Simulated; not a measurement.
Structure: HCl (started from an entry of an open crystallographic database) with hydrogen sites as listed, at its r2SCAN+rVV10 minimum. It is orthorhombic, Cmc2_1 (No. 36); conventional cell a = 5.746 Å, b = 4.899 Å, c = 5.120 Å, 18.01 Å³ an atom. H is surrounded by 1 Cl at 1.31 Å; Cl is surrounded by 1 H at 1.31 Å.

3 runs of the program on this cell differ in the functional (and in the settings that go with it). Levels are in eV from each run's valence top; v1 is the last filled band, c1 the first empty one.

Run A, mean stress +0.5 GPa (compression positive):
```
point     v4     v3     v2     v1     c1     c2
    Γ  -0.62  -0.52  -0.42   0.00   9.42  11.10
    Y  -2.31  -1.03  -0.84  -0.72  10.04  10.18
   F₀  -2.24  -1.12  -0.88  -0.68  10.26  10.43
```

Run B, mean stress -0.3 GPa (compression positive):
```
point     v4     v3     v2     v1    c1    c2
    Γ  -0.67  -0.48  -0.48   0.00  5.34  7.01
    Y  -2.16  -1.05  -0.86  -0.66  6.00  6.13
   F₀  -2.10  -1.14  -0.91  -0.63  6.20  6.36
```

Run C, mean stress +0.5 GPa (compression positive):
```
point     v4     v3     v2     v1    c1    c2
    Γ  -0.65  -0.47  -0.46   0.00  6.44  7.71
    Y  -2.09  -1.02  -0.83  -0.64  6.71  6.98
   F₀  -2.03  -1.10  -0.87  -0.62  6.91  7.21
```

Problem. Match the runs to LDA, r2SCAN, DDH-PBE0.

Solution. A is DDH-PBE0, B is LDA, C is r2SCAN. In order of the gap: LDA 5.34, r2SCAN 6.44, DDH-PBE0 9.42 eV.

(Simulation; spin polarisation is off.)

The program warns that its thresholds are loose for a hybrid's stress.

The meshes of the hybrids are coarse, so their gaps aren't converged to the digits shown.

Cost: 7 timed runs behind this (inputs of 4 atoms) took 5.8 to 93 s of wall time each (median 23 s), on 2 threads of Arm Neoverse V1. For example: LDA single point, 5.8 s; PBE band structure, 7.6 s; r2SCAN single point, 14 s; r2SCAN+rVV10 relaxation, 68 s. Launch command: `dft run input.yaml --threads 2 --pin off --max-ram 2211MiB --backend cpu --events-out ev --progress --plain --runs-dir out`. This isn't a like-for-like benchmark. The hosts were shared, so the times are rough. The program was a development build.
